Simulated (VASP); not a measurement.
Here is a VASP 6.6.1 calculation.

The input POSCAR:

```
Li2Se
1.0
    0.0000000000      3.1526250000      3.0025000000
    3.1526250000      0.0000000000      3.0025000000
    3.1526250000      3.1526250000      0.0000000000
Li Se
2 1
Direct
    0.2500000000      0.2500000000      0.2500000000
    0.7500000000      0.7500000000      0.7500000000
    0.0000000000      0.0000000000      0.0000000000
```

The input INCAR.step1:

```
SYSTEM = Li2Se
PREC = Accurate ; ENCUT = 520
ISMEAR = 0 ; SIGMA = 0.05
LREAL = .False. ; LASPH = .True.
NELM = 100 ; NBANDS = 13
GGA = PE ; ALGO = Normal
EDIFF = 1E-4 ; LWAVE = .True.
LCHARG = .False.
```

INCAR.step2

```
SYSTEM = Li2Se
PREC = Accurate ; ENCUT = 520
EDIFF = 1E-6 ; ISMEAR = 0
SIGMA = 0.05 ; LREAL = .False.
LASPH = .True. ; NELM = 100
ALGO = Normal ; ISIF = 2
LWAVE = .False. ; LCHARG = .True.
METAGGA = R2SCAN ; LMIXTAU = .True.
LELF = .True. ; LVHAR = .True.
NBANDS = 13 ; ISTART = 1
```

The input KPOINTS:

```
Automatic mesh
0
Gamma
  8 8 8
  0 0 0
```

Potentials or basis: VASP PAW PBE potentials, release 64 (Li_sv, Se).

Launch:

```console
$ cat potpaw_PBE.64/Li_sv/POTCAR potpaw_PBE.64/Se/POTCAR > POTCAR
$ cp INCAR.step1 INCAR
$ mpirun -np 1 vasp_std > vasp.out
$ cp INCAR.step2 INCAR
$ mpirun -np 1 vasp_std > vasp.out
```

(1) What does it give for the band gap on the k mesh?

## Answers

(1) 3.32 eV, indirect (least direct gap 3.61 eV).

The r2SCAN single point behind this (3 atoms in its input) took 1.7 min of wall time on one MPI rank of Intel Xeon Platinum 8559C (Emerald Rapids). The host was shared with other jobs.
